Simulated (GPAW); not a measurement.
# HgSe (F-43m) in GPAW: notebook

Aim: see how the results for HgSe move with the level of theory and the settings. Levels: PBEsol, LDA, PBE. Tasks: single point, relaxation of cell and atoms.

Everything below comes from runs of GPAW 26.7.0. Logs are shortened: lines on timing, memory, paths and dates and some standing lists are left out, and cuts for length are marked. The log counts tension as positive stress, the text compression.

### 1 Starting point

The structure is cubic, space group F-43m (No. 216). Conventional cell: a = 6.078 Å, b = 6.078 Å, c = 6.078 Å, α = 90.00°, β = 90.00°, γ = 90.00°. Hg (site symmetry -43m) is surrounded by 4 Se at 2.63 Å. Around Se (site symmetry -43m) lie 4 Hg at 2.63 Å.

### 2 Single point, PBEsol

File run.py:

```python
from ase import Atoms
from ase.dft.bandgap import bandgap
from ase.io import write
from ase.units import GPa
from gpaw import GPAW, PW, setup_paths

setup_paths.insert(0, '.')

atoms = Atoms(['Hg', 'Se'],
              cell=[[0.0, 3.039, 3.039],
                    [3.039, 0.0, 3.039],
                    [3.039, 3.039, 0.0]],
              scaled_positions=[[0.0, 0.0, 0.0],
                                [0.75, 0.75, 0.75]],
              pbc=True)

calc = GPAW(mode=PW(600),
            xc='PBEsol',
            kpts={'size': (8, 8, 8), 'gamma': True},
            occupations={'name': 'methfessel-paxton', 'order': 0, 'width': 0.05},
            nbands=18,
            convergence={'density': 1e-05, 'energy': 1e-05},
            maxiter=150,
            txt='gpaw.txt')
atoms.calc = calc
energy = atoms.get_potential_energy()
forces = atoms.get_forces()
stress = atoms.get_stress()
calc.write('gs.gpw')
write('result.traj', atoms)
print(f'Energy: {energy:.6f} eV')
print('Forces (eV/A):')
print(forces.round(4))
print('Stress (GPa):', (stress / GPa).round(3))
print('Fermi level:', round(calc.get_fermi_level(), 4), 'eV')
print(f'Gap: {bandgap(calc)[0]:.4f} eV, direct: {bandgap(calc, direct=True)[0]:.4f} eV')
```

Potentials or basis: PAW data sets generated in the run's folder for this functional, pw.

Run with:

```console
$ gpaw-setup -f PBEsol Hg Se
$ OMP_NUM_THREADS=1 python run.py
```

gpaw.txt:

```text
__  _  _
 | _ |_)|_||  |
 |__||  | ||/\| - 26.7.0

Input parameters:
  mode=PW(ecut=600.0),
  convergence={'density': 1e-05, 'energy': 1e-05},
  kpts=MonkhorstPack(size=(8, 8, 8), gamma=True),
  maxiter=150,
  nbands=18,
  occupations=Occupations(name='methfessel-paxton', order=0, width=0.05),
  xc=XC(name='PBEsol')

Diagonalizing LCAO Hamiltonian
Converting LCAO to pw mode

                     Se

       Hg

Atoms  # Å, Bohr magnetons
|   | symbol |        x |        y |        z |    initial magnetic moments |
|---|--------|----------|----------|----------|-----------------------------|
| 0 |     Hg | 0.000000 | 0.000000 | 0.000000 | ( 0.0000,  0.0000,  0.0000) |
| 1 |     Se | 4.558500 | 4.558500 | 4.558500 | ( 0.0000,  0.0000,  0.0000) |

Unit cell  # Å
| periodic |        x |        y |        z |  lengths |    angles |
|----------|----------|----------|----------|----------|-----------|
|      yes | 0.000000 | 3.039000 | 3.039000 | 4.297795 | 60.000000 |
|      yes | 3.039000 | 0.000000 | 3.039000 | 4.297795 | 60.000000 |
|      yes | 3.039000 | 3.039000 | 0.000000 | 4.297795 | 60.000000 |

Number of symmetries: 24
Symmetry operations  # r_c * U_cc + t_c -> r_c
|    | kind |            matrix            |
|----|------|------------------------------|
|  0 |  E   |  1, 0, 0,  0, 1, 0,  0, 0, 1 |
|  1 |  σ   |  1, 0, 0,  0, 0, 1,  0, 1, 0 |
|  2 |  σ   |  1, 0,-1,  0, 1,-1,  0, 0,-1 |
|  3 |  C3  |  1, 0,-1,  0, 0,-1,  0, 1,-1 |
|  4 |  C3  |  1,-1, 0,  0,-1, 1,  0,-1, 0 |
|  5 |  σ   |  1,-1, 0,  0,-1, 0,  0,-1, 1 |
|  6 |  σ   |  0, 1, 0,  1, 0, 0,  0, 0, 1 |
|  7 |  C3  |  0, 1, 0,  0, 0, 1,  1, 0, 0 |
|  8 |  C2  |  0, 1,-1,  1, 0,-1,  0, 0,-1 |
|  9 |  S4  |  0, 1,-1,  0, 0,-1,  1, 0,-1 |
| 10 |  C3  |  0, 0, 1,  1, 0, 0,  0, 1, 0 |
| 11 |  σ   |  0, 0, 1,  0, 1, 0,  1, 0, 0 |
| 12 |  S4  |  0, 0,-1,  1, 0,-1,  0, 1,-1 |
| 13 |  C3  |  0, 0,-1,  0, 1,-1,  1, 0,-1 |
| 14 |  S4  |  0,-1, 1,  1,-1, 0,  0,-1, 0 |
| 15 |  C2  |  0,-1, 1,  0,-1, 0,  1,-1, 0 |
| 16 |  C3  |  0,-1, 0,  1,-1, 0,  0,-1, 1 |
| 17 |  S4  |  0,-1, 0,  0,-1, 1,  1,-1, 0 |
| 18 |  S4  | -1, 1, 0, -1, 0, 1, -1, 0, 0 |
| 19 |  C3  | -1, 1, 0, -1, 0, 0, -1, 0, 1 |
| 20 |  C3  | -1, 0, 1, -1, 1, 0, -1, 0, 0 |
| 21 |  S4  | -1, 0, 1, -1, 0, 0, -1, 1, 0 |
| 22 |  σ   | -1, 0, 0, -1, 1, 0, -1, 0, 1 |
| 23 |  C2  | -1, 0, 0, -1, 0, 1, -1, 1, 0 |

BZ-sampling:
  Number of BZ points: 512
  Number of IBZ points: 29

  Monkhorst-Pack size: [8, 8, 8]
  Monkhorst-Pack shift: [0.0625, 0.0625, 0.0625]

K-points  # in reciprocal-cell coordinates
|     |                                coordinates |     weight |
|-----|--------------------------------------------|------------|
|   0 | (  0.00000000,   0.00000000,   0.00000000) | 0.00195312 |
|   1 | (  0.12500000,   0.12500000,   0.00000000) | 0.01171875 |
|   2 | (  0.12500000,   0.12500000,   0.12500000) | 0.01562500 |
|   3 | (  0.25000000,   0.12500000,   0.12500000) | 0.02343750 |
|   4 | (  0.25000000,   0.25000000,   0.00000000) | 0.01171875 |
|   5 | (  0.25000000,   0.25000000,   0.12500000) | 0.04687500 |
|   6 | (  0.25000000,   0.25000000,   0.25000000) | 0.01562500 |
|   7 | (  0.37500000,   0.25000000,  -0.37500000) | 0.04687500 |
|   8 | (  0.37500000,   0.25000000,   0.12500000) | 0.04687500 |
|   9 | (  0.37500000,   0.25000000,   0.25000000) | 0.04687500 |
| ... |                                            |            |
|  28 | (  0.50000000,   0.50000000,   0.50000000) | 0.00781250 |

Plane wave coefficients: 1895
Cutoff: 600.0 eV

Spin-components: 1 (collinear spins)
Bands:           18
Projectors:      11
Spin-degeneracy: 2
Datatype:        complex128

Parallelization:
  kpt:    1
  domain: 1
  band:   1

Density:
  Valence electrons: 24.0
  Components: 1
  Grid points: [25 25 25]
  Charge: 0.0  # |e|

Potential:
  Grid points: [25 25 25]

species:
  Hg:
    name:    Mercury
    Z:       80.0
    valence: 18
    core:    62
    charge:  0.0  # [|e|]
    compensation charges:
      type: gauss
      rc: 0.41  # [Å]
      lmax: 2
    cutoffs:
      filter: 2.17  # [Å]
      core: 2.06  # [Å]
    projectors
    | kind |    occ | energy [eV] | rcut [Å] |
    |------|--------|-------------|----------|
    |   6s |  2.000 |      -6.832 |    1.307 |
    |   5p |  6.000 |     -66.590 |    1.291 |
    |   6p |  0.000 |      -1.002 |    1.291 |
    |   5d | 10.000 |      -9.910 |    1.302 |
    |    s |        |      20.379 |    1.307 |
    |    d |        |      17.301 |    1.302 |

    Using partial waves for Hg as LCAO basis

  Se:
    name:    Selenium
    Z:       34.0
    valence: 6
    core:    28
    charge:  0.0  # [|e|]
    compensation charges:
      type: gauss
      rc: 0.27  # [Å]
      lmax: 2
    cutoffs:
      filter: 1.77  # [Å]
      core: 2.67  # [Å]
    projectors
    | kind |    occ | energy [eV] | rcut [Å] |
    |------|--------|-------------|----------|
    |   4s |  2.000 |     -17.281 |    0.847 |
    |   4p |  4.000 |      -6.511 |    1.005 |
    |    s |        |       9.930 |    0.847 |
    |    p |        |      20.700 |    1.005 |
    |    d |        |       0.000 |    0.847 |

    Using partial waves for Se as LCAO basis

Reference energy: -599068.620163  # eV

eigensolver:
  PPCG
  Converge bands: occupied
  niter=2

density mixing:
  MSR1-Mixer
  Pratt-step length: 0.05
  Maximum mixing coefficient: 0.75
  Old densities: 10
  SVD Regularization: 0.005
  Good broyden scale: 1.0
  Trust region scale: 1.0
  Backstep threshold: 4.0
  History deletion threshold: 6.0
  Fourier metric: weight=20.0, sigma=0.015

occupation numbers:
  Methfessel-Paxton:
    width: 0.0500  # eV
    order: 0

poisson solver:
  ecut: 4800.0  # eV

xc functional:
  name: PBEsol with 2 nearest neighbor stencil

convergence criteria:
- Maximum integral of absolute [dens]ity change: 1e-05 electrons / valence electron
- Maximum [total energy] change in last 3 cyles: 1e-05 eV / valence electron
- Maximum integral of absolute [eigenst]ate change: 4e-08 eV^2 / valence electron
maximum number of iterations: 150

SCF iterations
|iter     | |      energy | eigst |  dens |
|---------|-|-------------|-------|-------|
|iter:   1| |   -5.801388 | -0.16 |       |
|iter:   2| |   -5.742362 | -2.22 | -1.39 |
|iter:   3| |   -5.583152 | -1.86 | -1.43 |
|iter:   4| |   -5.594018 | -2.71 | -1.91 |
|iter:   5| |   -5.598168 | -3.23 | -2.30 |
|iter:   6| |   -5.598403 | -4.68 | -3.33 |
|iter:   7| |   -5.598455 | -5.06 | -3.74 |
|iter:   8| |   -5.598455c| -6.72 | -4.32 |
|iter:   9| |   -5.598456c| -7.60c| -5.02c|

Converged in 9 steps
Energy contributions relative to reference atoms: (reference = -599068.620163)

Energy contributions:
  Kinetic:          30.676767
  Coulomb:         -25.485833
  Zero:             -2.220367
  External:          0.000000
  Xc:               -8.568947
  Entropy:          -0.000151
  Spinorbit:         0.000000
  ----------------------------
  Free energy:      -5.598531
  Extrapolated:     -5.598456

dipole moment: (-17.526426, -17.526426, -17.526426)  # |e|*Ang

Fermi level: 4.345
Eigenvalues  # (at kpt = [0.000, 0.000, 0.000])
| band index |      eig [eV] | occ [0-2] |
|------------|---------------|-----------|
|          0 |       -58.724 |     2.000 |
|        ... |               |           |
|          5 |        -2.952 |     2.000 |
|          6 |        -2.952 |     2.000 |
|          7 |        -2.226 |     2.000 |
|          8 |        -2.226 |     2.000 |
|          9 |         3.408 |     2.000 |
|         10 |         4.330 |     1.333 |
|         11 |         4.330 |     1.333 |
|         12 |         4.330 |     1.333 |
|         13 |         9.770 |     0.000 |
|         14 |         9.770 |     0.000 |
|         15 |         9.770 |     0.000 |
|         16 |        12.769 |     0.000 |
|         17 |        15.632 |     0.000 |

No gap
No difference between direct/indirect transitions

Forces  # eV/Ang
|        x |       y |       z |
|----------|---------|---------|
| -0.00000 | 0.00000 | 0.00000 |  # Hg   0
| -0.00000 | 0.00000 | 0.00000 |  # Se   1

Stress tensor  # eV/Ang^3
|         x |         y |         z |
|-----------|-----------|-----------|
| -0.011862 | -0.000000 |  0.000000 |
| -0.000000 | -0.011862 |  0.000000 |
|  0.000000 |  0.000000 | -0.011862 |

# Writing to gs.gpw (mode='')
```

Wall time 18 s (1 thread of Arm Neoverse V2, shared host); peak memory 0.17 GiB.

What came out:

- Free energy: -5.5985 eV
- Pressure: 1.9 GPa
- Band gap on the k mesh: none (metal or under the smearing width)

The run has no spin-orbit coupling, so splittings on Hg are missing.

### 3 Single point, LDA

File run.py:

```python
from ase.dft.bandgap import bandgap
from ase.io import read, write
from ase.units import Bohr, GPa
from gpaw import GPAW, PW
from gpaw.elf import elf_from_dft_calculation

atoms = read('HgSe.xyz')

calc = GPAW(mode=PW(600),
            xc='LDA',
            kpts={'size': (8, 8, 8), 'gamma': True},
            occupations={'name': 'methfessel-paxton', 'order': 0, 'width': 0.05},
            nbands=18,
            convergence={'density': 1e-05, 'energy': 1e-05},
            maxiter=150,
            txt='gpaw.txt')
atoms.calc = calc
energy = atoms.get_potential_energy()
forces = atoms.get_forces()
stress = atoms.get_stress()
calc.write('gs.gpw')
write('result.traj', atoms)
print(f'Energy: {energy:.6f} eV')
print('Forces (eV/A):')
print(forces.round(4))
print('Stress (GPa):', (stress / GPa).round(3))
print('Fermi level:', round(calc.get_fermi_level(), 4), 'eV')
print(f'Gap: {bandgap(calc)[0]:.4f} eV, direct: {bandgap(calc, direct=True)[0]:.4f} eV')

# fields on the real-space grid
write('density.cube', atoms, data=calc.get_pseudo_density() * Bohr**3)
write('potential.cube', atoms, data=calc.get_electrostatic_potential())
write('elf.cube', atoms, data=elf_from_dft_calculation(calc).data)
```

File HgSe.xyz:

```xyz
2
Lattice="0.0000000000 3.0390000000 3.0390000000 3.0390000000 0.0000000000 3.0390000000 3.0390000000 3.0390000000 0.0000000000" Properties=species:S:1:pos:R:3 pbc="T T T"
Hg     0.0000000000      0.0000000000      0.0000000000
Se     4.5585000000      4.5585000000      4.5585000000
```

Potentials or basis: the program's PAW data sets (release 1.2.1) made for this functional, pw.

Run with:

```console
$ OMP_NUM_THREADS=1 python run.py
```

Wall time 13 s (1 thread of Arm Neoverse V2, shared host); peak memory 0.16 GiB.

It converged, with:

```yaml
Free_energy: -6.3027 eV
Pressure: -0.1 GPa
Band_gap_on_the_k_mesh: none (metal or under the smearing width)
```

Levels at points of the mesh, in eV from the Fermi level:
```
           k point  band 8  band 9  band 10  band 11  band 12  band 13  band 14
(0.00, 0.00, 0.00)   -6.57   -6.57    -1.07    -0.02    -0.02    -0.02     5.39
(0.50, 0.50, 0.00)   -6.46   -6.20    -5.14    -2.35    -2.35     2.74     2.79
(0.50, 0.50, 0.50)   -6.53   -6.24    -5.58    -1.00    -1.00     1.01     6.15
```

Spin-orbit coupling is left out, which matters for the levels of Hg.

[end of part 1 of 2]
